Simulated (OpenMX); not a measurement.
The system is CsAu.

```
Au Cs
1.0
     4.25800    0.00000    0.00000
     0.00000    4.25800    0.00000
     0.00000    0.00000    4.25800
Au Cs
1 1
Direct
  0.00000 0.00000 0.00000
  0.50000 0.50000 0.50000
```

* Program: OpenMX 3.8.5
* Task: single point
* Functional: PBE
* Potentials or basis: OpenMX 2013 PBE set, Au7.0-s3p2d2f1, Cs12.0-s3p2d2, grid cutoff 400 Ry
* k mesh: 7 × 7 × 7
* Occupations: fermi-dirac, width 0.05 eV
* Spin: no spin polarisation

On this cell: pressure 1.2 GPa; largest force zero by symmetry; band gap on the k mesh 1.59 eV, indirect (least direct gap 2.06 eV).

The same run follows on a disturbed copy (atoms moved at random, drawn with an rms of 0.05 Å):

```
CELL_PARAMETERS angstrom
4.25800 0.00000 0.00000
0.00000 4.25800 0.00000
0.00000 0.00000 4.25800
ATOMIC_POSITIONS crystal
Au 0.99058 0.99502 0.00343
Cs 0.50169 0.50580 0.48972
```

Task: What changes?

Result: The energy moves by +1.5 meV/atom; pressure 1.3 GPa; largest force 0.070 eV/Å; band gap on the k mesh 1.59 eV, indirect (least direct gap 2.07 eV).

Forces on the atoms (eV/Å):
```
Au   0.038  0.034 -0.043
Cs  -0.037 -0.036  0.046
```

Caveats: spin-orbit coupling is left out, which moves the levels of the heavy elements; an odd mesh through Γ misses points on the zone boundary, where band edges often lie; the basis of atomic orbitals isn't converged, which shifts pressures, moduli and gaps.

Of two timed runs behind this (PBE single point; inputs of 2 atoms), the shorter took 3.6 min of wall time and the longer 4.1 min, on one thread of Arm Neoverse V2. Launch command: `openmx CsAu.dat -nt 1 > CsAu.std`. The hosts were shared with other jobs.
